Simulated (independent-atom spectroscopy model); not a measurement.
Calculated for a thin film: kinematic factor at the mean atomic weight, Rutherford cross section in the laboratory frame with L'Ecuyer screening, area = atoms × cross section. Energy loss, isotope splitting and nuclear resonances are left out, resolution is ideal, and atoms about as light as the ion give no peak. Conditions: 1 MeV ⁴He ions, scattering angle 160°.

Question: Which composition gives this spectrum?

```
energy (keV)  relative intensity
         371                 2.6
         644                 4.3
         737                 8.0
         928               100.0
```

In this model the signal per atom, relative to the largest, is 0.00873 for the peak at 371, 0.0433 for the peak at 644, 0.0801 for the peak at 737, 1.00 for the peak at 928.

A. V₂Pb₂ClO₂
B. V₂Pb₂ClO
C. VPbClO₃
D. V₂Pb₂Cl₃O₂

Answer: C. Assignments: 371 O, 644 Cl, 737 V, 928 Pb. Intensity over signal per atom gives O 2.6/0.00873 ≈ 300, Cl 4.3/0.0433 ≈ 100, V 8.0/0.0801 ≈ 100, Pb 100.0/1.00 ≈ 100, in the ratio 3 : 1 : 1 : 1.
